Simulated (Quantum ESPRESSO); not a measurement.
# AlPt (P1) in Quantum ESPRESSO: convergence with SCF threshold

Aim: find how far SCF threshold must go before the results for AlPt settle, at PBE. This setting moves, with any that are tied to it; all else stays.

Everything below comes from runs of Quantum ESPRESSO 7.5. Logs are shortened: lines on timing, memory, paths and dates and some standing lists are left out, and cuts for length are marked.

## Step 1: The cell of the first run

The typed cell holds 2 atoms: a = 3.092 Å, b = 3.092 Å, c = 3.092 Å, α = 90.00°, β = 90.00°, γ = 90.00°.

The cell comes from a database or a generator and needn't be the stable form of this composition.

The cell isn't the ideal one: atoms moved at random, drawn with an rms of 0.15 Å.

## Step 2: With SCF threshold 0.001 Ry

Input file pw.in:

```
&CONTROL
  calculation = 'scf'
  prefix = 'pwscf'
  outdir = './tmp'
  pseudo_dir = './pseudo'
  tprnfor = .true.
  tstress = .true.
  disk_io = 'nowf'
/
&SYSTEM
  ibrav = 0
  nat = 2
  ntyp = 2
  ecutwfc = 70
  nbnd = 17
  occupations = 'smearing'
  smearing = 'fd'
  degauss = 0.00367493
/
&ELECTRONS
  conv_thr = 0.001
  electron_maxstep = 120
  mixing_beta = 0.5
/
ATOMIC_SPECIES
Pt   195.0840 78_Pt_18_2.2_2.4_pbe_n_v1.0.upf
Al    26.9815 13_Al_3_1.9_1.9_pbe_n_v1.0.upf
CELL_PARAMETERS angstrom
   3.0915460000    0.0000000000    0.0000000000
   0.0000000000    3.0915460000    0.0000000000
   0.0000000000    0.0000000000    3.0915460000
ATOMIC_POSITIONS crystal
Pt     0.4765910000    0.5316830000    0.4782250000
Al    -0.0130560000   -0.0043020000    0.0259620000
K_POINTS automatic
8 8 8 0 0 0
```

Potentials or basis: SPMS 1.0 PBE.

The run is started by

```bash
OMP_NUM_THREADS=1 pw.x -in pw.in > pw.out
```

Run time: 52 s. Hardware: 1 thread of Arm Neoverse V1, shared host; peak memory 0.18 GiB.

What came out:

```yaml
Free_energy: -3583.7472 eV
Pressure: -0.2 GPa
Largest_force: 0.876 eV/Å
Band_gap_on_the_k_mesh: none (metal or under the smearing width)
```

## Step 3: With SCF threshold 0.0001 Ry

pw.in, as its differences from that of step 2:

```diff
@@ -20,3 +20,3 @@
 &ELECTRONS
-  conv_thr = 0.001
+  conv_thr = 0.0001
   electron_maxstep = 120
```

Potentials or basis: SPMS 1.0 PBE.

The run is started by

```bash
OMP_NUM_THREADS=1 pw.x -in pw.in > pw.out
```

Wall time 52 s (1 thread of Arm Neoverse V1, shared host); peak memory 0.18 GiB.

Results:

```
Free energy            : -3583.7472 eV
Pressure               : -0.2 GPa
Largest force          : 0.876 eV/Å
Band gap on the k mesh : none (metal or under the smearing width)
```

## Step 4: With SCF threshold 1e-05 Ry

pw.in, as its differences from that of step 3:

```diff
@@ -20,3 +20,3 @@
 &ELECTRONS
-  conv_thr = 0.0001
+  conv_thr = 1d-05
   electron_maxstep = 120
```

The run is started by

```bash
OMP_NUM_THREADS=1 pw.x -in pw.in > pw.out
```

Run time: 60 s. Hardware: 1 thread of Arm Neoverse V1, shared host; peak memory 0.18 GiB.

Results:

* Free energy: -3583.7475 eV
* Pressure: 1.6 GPa
* Largest force: 0.807 eV/Å
* Band gap on the k mesh: none (metal or under the smearing width)

## Step 5: With SCF threshold 1e-06 Ry

pw.in, as its differences from that of step 4:

```diff
@@ -20,3 +20,3 @@
 &ELECTRONS
-  conv_thr = 1d-05
+  conv_thr = 1d-06
   electron_maxstep = 120
```

The run is started by

```bash
OMP_NUM_THREADS=1 pw.x -in pw.in > pw.out
```

It took 68 s on 1 thread of Arm Neoverse V1, shared host; peak memory 0.18 GiB.

What came out:

* Free energy: -3583.7475 eV
* Pressure: 1.9 GPa
* Largest force: 0.798 eV/Å
* Band gap on the k mesh: none (metal or under the smearing width)

## Step 6: With SCF threshold 1e-07 Ry

pw.in, as its differences from that of step 5:

```diff
@@ -20,3 +20,3 @@
 &ELECTRONS
-  conv_thr = 1d-06
+  conv_thr = 1d-07
   electron_maxstep = 120
```

Potentials or basis: SPMS 1.0 PBE.

The run is started by

```bash
OMP_NUM_THREADS=1 pw.x -in pw.in > pw.out
```

It took 76 s on 1 thread of Arm Neoverse V1, shared host; peak memory 0.18 GiB.

The run converged. Its results:

```
Free energy            : -3583.7475 eV
Pressure               : 1.8 GPa
Largest force          : 0.805 eV/Å
Band gap on the k mesh : none (metal or under the smearing width)
```

## Step 7: With SCF threshold 1e-08 Ry

pw.in, as its differences from that of step 6:

```diff
@@ -20,3 +20,3 @@
 &ELECTRONS
-  conv_thr = 1d-07
+  conv_thr = 1d-08
   electron_maxstep = 120
```

The run is started by

```bash
OMP_NUM_THREADS=1 pw.x -in pw.in > pw.out
```

It took 85 s on 1 thread of Arm Neoverse V1, shared host; peak memory 0.18 GiB.

The run converged. Its results:

```yaml
Free_energy: -3583.7475 eV
Pressure: 1.8 GPa
Largest_force: 0.804 eV/Å
Band_gap_on_the_k_mesh: none (metal or under the smearing width)
```

## Step 8: With SCF threshold 1e-10 Ry

pw.in, as its differences from that of step 7:

```diff
@@ -20,3 +20,3 @@
 &ELECTRONS
-  conv_thr = 1d-08
+  conv_thr = 1d-10
   electron_maxstep = 120
```

The run is started by

```bash
OMP_NUM_THREADS=1 pw.x -in pw.in > pw.out
```

It took 95 s on 1 thread of Arm Neoverse V1, shared host; peak memory 0.18 GiB.

The run converged. Its results:

```yaml
Free_energy: -3583.7475 eV
Pressure: 1.8 GPa
Largest_force: 0.804 eV/Å
Band_gap_on_the_k_mesh: none (metal or under the smearing width)
```

## Step 9: With SCF threshold 1e-12 Ry

pw.in, as its differences from that of step 8:

```diff
@@ -20,3 +20,3 @@
 &ELECTRONS
-  conv_thr = 1d-10
+  conv_thr = 1d-12
   electron_maxstep = 120
```

Potentials or basis: SPMS 1.0 PBE.

The run is started by

```bash
OMP_NUM_THREADS=1 pw.x -in pw.in > pw.out
```

pw.out:

```text
This program is part of the open-source Quantum ESPRESSO suite
     for quantum simulation of materials; please cite
         "P. Giannozzi et al., J. Phys.:Condens. Matter 21 395502 (2009);
         "P. Giannozzi et al., J. Phys.:Condens. Matter 29 465901 (2017);
         "P. Giannozzi et al., J. Chem. Phys. 152 154105 (2020);
     in publications or presentations arising from this work. More details at

     G-vector sticks info
     --------------------
     sticks:   dense  smooth     PW     G-vecs:    dense   smooth      PW
     Sum         761     761    241                15791    15791    2721

     Using Slab Decomposition

     bravais-lattice index     =            0
     lattice parameter (alat)  =       5.8422  a.u.
     unit-cell volume          =     199.3994 (a.u.)^3
     number of atoms/cell      =            2
     number of atomic types    =            2
     number of electrons       =        21.00
     number of Kohn-Sham states=           17
     kinetic-energy cutoff     =      70.0000  Ry
     charge density cutoff     =     280.0000  Ry
     scf convergence threshold =      1.0E-12
     mixing beta               =       0.5000
     number of iterations used =            8  plain     mixing
     Exchange-correlation= PBE
                           (   1   4   3   4   0   0   0)

     celldm(1)=   5.842175  celldm(2)=   0.000000  celldm(3)=   0.000000
     celldm(4)=   0.000000  celldm(5)=   0.000000  celldm(6)=   0.000000

     crystal axes: (cart. coord. in units of alat)
               a(1) = (   1.000000   0.000000   0.000000 )
               a(2) = (   0.000000   1.000000   0.000000 )
               a(3) = (   0.000000   0.000000   1.000000 )

     reciprocal axes: (cart. coord. in units 2 pi/alat)
               b(1) = (  1.000000  0.000000  0.000000 )
               b(2) = (  0.000000  1.000000  0.000000 )
               b(3) = (  0.000000  0.000000  1.000000 )

     PseudoPot. # 1 for Pt read from file:
     78_Pt_18_2.2_2.4_pbe_n_v1.0.upf
     Pseudo is Norm-conserving + core correction, Zval = 18.0
     Generated using ONCVPSP code by D. R. Hamann
     Using radial grid of 1376 points,  8 beta functions with:
                l(1) =   0
                l(2) =   0
                l(3) =   1
                l(4) =   1
                l(5) =   2
                l(6) =   2
                l(7) =   3
                l(8) =   3

     PseudoPot. # 2 for Al read from file:
     13_Al_3_1.9_1.9_pbe_n_v1.0.upf
     Pseudo is Norm-conserving + core correction, Zval =  3.0
     Generated using ONCVPSP code by D. R. Hamann
     Using radial grid of 1872 points,  6 beta functions with:
                l(1) =   0
                l(2) =   0
                l(3) =   1
                l(4) =   1
                l(5) =   2
                l(6) =   2

     atomic species   valence    mass     pseudopotential
     Pt               18.00   195.08400     Pt( 1.00)
     Al                3.00    26.98150     Al( 1.00)

     No symmetry found

   Cartesian axes

     site n.     atom                  positions (alat units)
         1        Pt     tau(   1) = (   0.4765910   0.5316830   0.4782250  )
         2        Al     tau(   2) = (  -0.0130560  -0.0043020   0.0259620  )

     number of k points=   260  Fermi-Dirac smearing, width (Ry)=  0.0037

     Number of k-points >= 100: set verbosity='high' to print them.

     Dense  grid:    15791 G-vectors     FFT dimensions: (  32,  32,  32)

     Initial potential from superposition of free atoms

     starting charge      20.9974, renormalised to      21.0000
     Starting wfcs are   14 randomized atomic wfcs +    3 random wfcs

     Self-consistent Calculation

     iteration #  1     ecut=    70.00 Ry     beta= 0.50
     Davidson diagonalization with overlap
     ethr =  1.00E-02,  avg # of iterations =  4.4

     Threshold (ethr) on eigenvalues was too large:
     Diagonalizing with lowered threshold

     Davidson diagonalization with overlap
     ethr =  5.96E-04,  avg # of iterations =  1.3

     total energy              =    -263.36153676 Ry
     estimated scf accuracy    <       0.12765529 Ry

     iteration #  2     ecut=    70.00 Ry     beta= 0.50
     Davidson diagonalization with overlap
     ethr =  6.08E-04,  avg # of iterations =  2.0

     total energy              =    -263.39232687 Ry
     estimated scf accuracy    <       0.04462443 Ry

     iteration #  3     ecut=    70.00 Ry     beta= 0.50
     Davidson diagonalization with overlap
     ethr =  2.12E-04,  avg # of iterations =  1.9

     total energy              =    -263.40045142 Ry
     estimated scf accuracy    <       0.00191284 Ry

     iteration #  4     ecut=    70.00 Ry     beta= 0.50
     Davidson diagonalization with overlap
     ethr =  9.11E-06,  avg # of iterations =  4.0

     total energy              =    -263.40057509 Ry
     estimated scf accuracy    <       0.00004485 Ry

     iteration #  5     ecut=    70.00 Ry     beta= 0.50
     Davidson diagonalization with overlap
     ethr =  2.14E-07,  avg # of iterations =  2.7

     total energy              =    -263.40058314 Ry
     estimated scf accuracy    <       0.00000255 Ry

     iteration #  6     ecut=    70.00 Ry     beta= 0.50
     Davidson diagonalization with overlap
     ethr =  1.21E-08,  avg # of iterations =  1.9

     total energy              =    -263.40058336 Ry
     estimated scf accuracy    <       0.00000018 Ry

     iteration #  7     ecut=    70.00 Ry     beta= 0.50
     Davidson diagonalization with overlap
     ethr =  8.40E-10,  avg # of iterations =  2.0

     total energy              =    -263.40058338 Ry
     estimated scf accuracy    <       0.00000001 Ry

     iteration #  8     ecut=    70.00 Ry     beta= 0.50
     Davidson diagonalization with overlap
     ethr =  6.48E-11,  avg # of iterations =  2.0

     total energy              =    -263.40058339 Ry
     estimated scf accuracy    <          2.3E-10 Ry

     iteration #  9     ecut=    70.00 Ry     beta= 0.50
     Davidson diagonalization with overlap
     ethr =  1.09E-12,  avg # of iterations =  3.7

     total energy              =    -263.40058339 Ry
     estimated scf accuracy    <          8.4E-11 Ry

     iteration # 10     ecut=    70.00 Ry     beta= 0.50
     Davidson diagonalization with overlap
     ethr =  4.00E-13,  avg # of iterations =  2.0

     total energy              =    -263.40058339 Ry
     estimated scf accuracy    <          1.2E-11 Ry

     iteration # 11     ecut=    70.00 Ry     beta= 0.50
     Davidson diagonalization with overlap
     ethr =  1.00E-13,  avg # of iterations =  2.0

     End of self-consistent calculation

     Number of k-points >= 100: set verbosity='high' to print the bands.

     the Fermi energy is    17.0046 ev

!    total energy              =    -263.40058339 Ry
     estimated scf accuracy    <          1.9E-13 Ry
     smearing contrib. (-TS)   =      -0.00065654 Ry
     internal energy E=F+TS    =    -263.39992685 Ry

     The total energy is F=E-TS. E is the sum of the following terms:
     one-electron contribution =     -99.58898963 Ry
     hartree contribution      =      59.92260438 Ry
     xc contribution           =     -47.32759265 Ry
     ewald contribution        =    -176.40594896 Ry

     convergence has been achieved in  11 iterations

     Forces acting on atoms (cartesian axes, Ry/au):

     atom    1 type  1   force =     0.00573064   -0.01895566    0.02418529
     atom    2 type  2   force =    -0.00573064    0.01895566   -0.02418529

     Total force =     0.044206     Total SCF correction =     0.000004

     Computing stress (Cartesian axis) and pressure

          total   stress  (Ry/bohr**3)                   (kbar)     P=       17.79
   0.00015484  -0.00003440   0.00004394           22.78       -5.06        6.46
  -0.00003440   0.00011715  -0.00014565           -5.06       17.23      -21.43
   0.00004394  -0.00014565   0.00009083            6.46      -21.43       13.36

=------------------------------------------------------------------------------=
   JOB DONE.
=------------------------------------------------------------------------------=
```

It took 1.9 min on 1 thread of Arm Neoverse V1, shared host; peak memory 0.18 GiB.

What came out:

```
Free energy            : -3583.7475 eV
Pressure               : 1.8 GPa
Largest force          : 0.804 eV/Å
Band gap on the k mesh : none (metal or under the smearing width)
```

## Step 10: Result

| SCF threshold | energy less the tightest run, at zero smearing (meV/atom) | pressure (GPa) | largest force (eV/Å) | SCF cycles | CPU time (s) | peak memory (GiB) |
| --- | --- | --- | --- | --- | --- | --- |
| 0.001 Ry | 0.13 | -0.17 | 0.876 | 4 | 52 | 0.18 |
| 0.0001 Ry | 0.13 | -0.17 | 0.876 | 4 | 52 | 0.18 |
| 1e-05 Ry | 0.00 | 1.65 | 0.807 | 5 | 60 | 0.18 |
| 1e-06 Ry | 0.00 | 1.88 | 0.798 | 6 | 68 | 0.18 |
| 1e-07 Ry | 0.00 | 1.81 | 0.805 | 7 | 76 | 0.18 |
| 1e-08 Ry | 0.00 | 1.78 | 0.804 | 8 | 85 | 0.18 |
| 1e-10 Ry | 0.00 | 1.78 | 0.804 | 9 | 95 | 0.18 |
| 1e-12 Ry | 0.00 | 1.78 | 0.804 | 11 | 110 | 0.18 |

Against the tightest run, the energy stays within 1 meV/atom from 0.001 Ry on; the pressure stays within 0.1 GPa from 1e-07 Ry on; the largest force stays within 0.005 eV/Å from 1e-07 Ry on. The tightest run that finished is the yardstick and may itself not be fully converged.
